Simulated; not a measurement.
Structure relaxation of IrS2

The calculation used an electronic-structure code, DFT PBE, scalar-relativistic, plane waves, PAW.

The start is a database structure of IrS2, space group Pa-3 (No. 205).

Input of the last, converged step (default PAW datasets):

```yaml
crystal:
  lattice:
    - [5.745747, 0.0, 0.0]
    - [0.0, 5.745747, 0.0]
    - [0.0, 0.0, 5.745747]
  atoms:
    - { symbol: Ir, position: [0.5, 0.5, 0.0] }
    - { symbol: Ir, position: [0.5, 0.0, 0.5] }
    - { symbol: Ir, position: [0.0, 0.5, 0.5] }
    - { symbol: Ir, position: [0.0, 0.0, 0.0] }
    - { symbol: S, position: [0.132588, 0.867412, 0.367412] }
    - { symbol: S, position: [0.867412, 0.367412, 0.132588] }
    - { symbol: S, position: [0.367412, 0.132588, 0.867412] }
    - { symbol: S, position: [0.632588, 0.632588, 0.632588] }
    - { symbol: S, position: [0.867412, 0.132588, 0.632588] }
    - { symbol: S, position: [0.132588, 0.632588, 0.867412] }
    - { symbol: S, position: [0.632588, 0.867412, 0.132588] }
    - { symbol: S, position: [0.367412, 0.367412, 0.367412] }
basis:
  ecutwfc: 420
kpoints:
  mp_grid: { grid: [8, 8, 8] }
hamiltonian:
  xc: pbe
scf:
  occupations: { method: gaussian, width: 0.1 }
output:
  forces: true
  stress: true
  eigenvalues: true
relax:
  adjacent_minimum: "off"
  f_tol: 0.01
  max_steps: 80
  cell: { stress_tol: 0.05 }
```

Launched as:

```bash
dft run input.yaml --threads 1 --pin off --max-ram 2560MiB --backend cpu --events-out ev --progress --plain --runs-dir out
```

Time: 2.5 min on 1 thread of Arm Neoverse V1, with other jobs on the host, peak memory 0.68 GiB.

The program printed at the end:

```
SCF converged after 8 iterations
Free energy (F): -54961.327446 eV
Harris-Foulkes:  -54961.327446 eV  (|F-HF|=1.46e-11)
Internal energy: -54961.270757 eV  (E = F + TS)
E sigma→0 (E₀):  -54961.299101 eV
Entropy (-TS):   -0.056689 eV (-4.724 meV/atom)
Fermi energy:    14.230419 eV
--- Per-component energies (eV) ---
  E_band       = -833.498076
  E_kinetic    = 3353.680242
  E_local      = -7967.170160  (includes V_loc(G=0)·N_el)
  E_nonlocal   = 516.416754
  E_hartree    = 3066.639166
  E_xc         = -1849.772123
  E_vxc        = -1902.142616  (∫ρ·V_xc dr)
  E_paw        = -41695.975096  (= ΣΔE_a)
  E_vpaw       = -967.560885  (= ΣTr[D̂ρ^β])
  E_aug_tail   = 0.000257  (compensation charges beyond the density's cutoff)
  E_ewald      = -10385.089796
  E_smearing   = -0.056689  (= −TS)
  E_closure    = 0.000000  (closes the sum)
  Σ components = -54961.327446   (vs F -54961.327446, Δ=0.00e0)
--- Forces (eV/Å), atoms counted from 1 ---
  atom   1  Ir     0.00000000     0.00000000     0.00000000
  atom   2  Ir     0.00000000     0.00000000     0.00000000
  atom   3  Ir     0.00000000     0.00000000     0.00000000
  atom   4  Ir     0.00000000     0.00000000     0.00000000
  atom   5  S     -0.00089232     0.00089232     0.00089232
  atom   6  S      0.00089232     0.00089232    -0.00089232
  atom   7  S      0.00089232    -0.00089232     0.00089232
  atom   8  S     -0.00089232    -0.00089232    -0.00089232
  atom   9  S      0.00089232    -0.00089232    -0.00089232
  atom  10  S     -0.00089232    -0.00089232     0.00089232
  atom  11  S     -0.00089232     0.00089232    -0.00089232
  atom  12  S      0.00089232     0.00089232     0.00089232
  max |Σ_I F_I| component: 2.31e-17 eV/Å
--- Stress (GPa, compression-positive) ---
        0.028280       0.000000       0.000000
        0.000000       0.028280       0.000000
        0.000000       0.000000       0.028280
  P = ⅓ Tr σ = 0.0283 GPa (0.283 kbar)
--- Relaxed structure (2 steps of the walk, 2 accepted, 1 SCFs on fresh bases) ---
  F+E_penalty+E_count = -54961.32744553 eV   max|allowed force component| = 8.923e-4 eV/Å   (the final SCF, on the basis selected at the relaxed cell)
  cell:  # Å, volume = 189.3633 Å³
    - [5.742468, 0.000000, 0.0]
    - [0.000000, 5.742468, 0.0]
    - [0.0, 0.0, 5.742468]
  atoms:
    - { symbol: Ir, position: [0.5, 0.5, 0.000000] }
    - { symbol: Ir, position: [0.5, 0.000000, 0.5] }
    - { symbol: Ir, position: [0.000000, 0.5, 0.5] }
    - { symbol: Ir, position: [0.000000, 0.000000, 0.000000] }
    - { symbol: S, position: [0.132533, 0.867467, 0.367467] }
    - { symbol: S, position: [0.867467, 0.367467, 0.132533] }
    - { symbol: S, position: [0.367467, 0.132533, 0.867467] }
    - { symbol: S, position: [0.632533, 0.632533, 0.632533] }
    - { symbol: S, position: [0.867467, 0.132533, 0.632533] }
    - { symbol: S, position: [0.132533, 0.632533, 0.867467] }
    - { symbol: S, position: [0.632533, 0.867467, 0.132533] }
    - { symbol: S, position: [0.367467, 0.367467, 0.367467] }
```

Absolute energies hang on the potentials; compare differences alone.

The result has space group Pa-3 (No. 205). Ir is coordinated by 6 S at 2.37 Å; around S lie 3 Ir at 2.37 Å and 1 S at 2.64 Å.

Against the elements it lies at -0.30 eV/atom. Formation energies are uncorrected and refer to the elements' standard structures at the same level.

For metals, differences of a few meV/atom aren't resolved. Spin–orbit coupling is left out.

A structure relaxed within its symmetry needn't be a true minimum.